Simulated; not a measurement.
Magnetovolume behaviour of NaVSe2 (R-3m)

The reference geometry is a structure from the Materials Project; nothing is relaxed.

The runs share PBE, 9×9×9 k mesh, Fermi–Dirac smearing of 0.05 eV. PAW means the program on its default frozen-core files; LAPW is all-electron LAPW. Site moments are integrated in spheres about the atoms, whose radii differ between the methods.

The first input and its command:

```yaml
crystal:
  lattice:
    - [1.8815272839, 1.0863002838, 6.7705448474]
    - [-1.8815272839, 1.0863002838, 6.7705448474]
    - [0.0, -2.1726005677, 6.7705448474]
  atoms:
    - { symbol: Na, position: [0.5, 0.5, 0.5] }
    - { symbol: V, position: [0.0, 0.0, 0.0], spin: 2.0 }
    - { symbol: Se, position: [0.2638869, 0.2638869, 0.2638869] }
    - { symbol: Se, position: [0.7361131, 0.7361131, 0.7361131] }
magnetization:
  spin_polarized: true
kpoints:
  mp_grid: { grid: [9, 9, 9] }
scf:
  occupations: { method: fermi_dirac, width: 0.05 }
  lower_state_search: "off"
hamiltonian:
  xc: pbe
  pseudopotentials: { kind: paw }
output:
  forces: true
  stress: true
  eigenvalues: true
  populations: true
```

Command: `dft run input.yaml --threads 2 --pin off --max-ram 6144MiB --backend cpu --events-out ev --progress --plain --runs-dir out`

The input for «volume scaled by 0.8» by LAPW differs from it in these lines, output keys apart:

```diff
-    - [1.8815272839, 1.0863002838, 6.7705448474]
-    - [-1.8815272839, 1.0863002838, 6.7705448474]
-    - [0.0, -2.1726005677, 6.7705448474]
+    - [1.7466552062, 1.0084318535, 6.2852170722]
+    - [-1.7466552062, 1.0084318535, 6.2852170722]
+    - [0.0, -2.016863707, 6.2852170722]
-  pseudopotentials: { kind: paw }
+  pseudopotentials: { kind: all_electron, lapw: { basis_error: 0.001 } }
```

The cell shown is scaled evenly to other volumes, and every spin-polarised run starts from the same moments.

Question: Over V/V₀ from 0.66 to 1.25, do the moments collapse, and if so where?

Answer: The moments are gone at V/V₀ = 0.66 (60 GPa), and present from 0.74 (36 GPa) upwards, where the largest is 1.24 μB at first.
```csv
V/V₀,Å³/atom,M PAW (μB/cell),M LAPW (μB/cell),"largest site moment, PAW (μB)",P PAW (GPa),P LAPW (GPa),"F − F(unpolarised), PAW (meV/atom)"
0.66,13.70,0.00,–,0.00,59.8,–,0
0.74,15.36,1.51,1.56,1.24,36.3,36.5,+11
0.8,16.61,1.94,1.94,1.61,24.2,24.2,-22
0.86,17.85,2.00,–,1.72,14.5,–,-56
0.92,19.10,2.00,–,1.78,7.3,–,-85
0.96,19.93,2.00,–,1.83,3.7,–,-102
1,20.76,2.00,2.00,1.87,0.8,0.8,-118
1.04,21.59,2.00,–,1.91,-1.6,–,-132
1.1,22.83,2.00,2.00,1.96,-4.3,-4.3,-152
1.25,25.95,2.00,–,2.10,-8.3,–,-191
```

At V/V₀ = 0.74 the magnetic solution lies above the unpolarised one, so it is metastable there.

Question: Fit a third-order Birch–Murnaghan equation to the PAW pressures of the magnetic runs between 0.85 and 1.11 V₀. What are the zero-pressure volume and bulk modulus, and what do the unpolarised runs give?

Answer: V = 21.01 Å³/atom (1.012 V₀), B = 62 GPa, B′ = 4.3, with a worst miss of 0.01 GPa. The unpolarised pressures, 10.4, 3.8, 0.5, -2.1, -4.2, -6.7 GPa at V/V₀ = 0.86, 0.92, 0.96, 1, 1.04, 1.1, give 20.08 Å³/atom and 69 GPa, so the moments change the volume by +4.6 %. Cell shape and inner coordinates are held, so these aren't the relaxed crystal's values unless symmetry fixes them.

Question: At V/V₀ = 0.74 a second run starts from moments a quarter as large. Where does it end?

Answer: In another state: largest moment 0.00 μB against 1.24, and 11.4 meV/atom lower in free energy.

 The runs typed with the search for lower states off end where their start leads. None of this fixes the real material's magnetic order: only patterns that fit the cell were computed, at zero temperature, with a functional that can overstate moments.

Run times: 25 timed runs behind this (inputs of 4 atoms) needed 4 s to 2.5 min of wall time each (median 25 s), on 2 threads of Arm Neoverse V2. The hosts were shared with other jobs. The program was a development build.
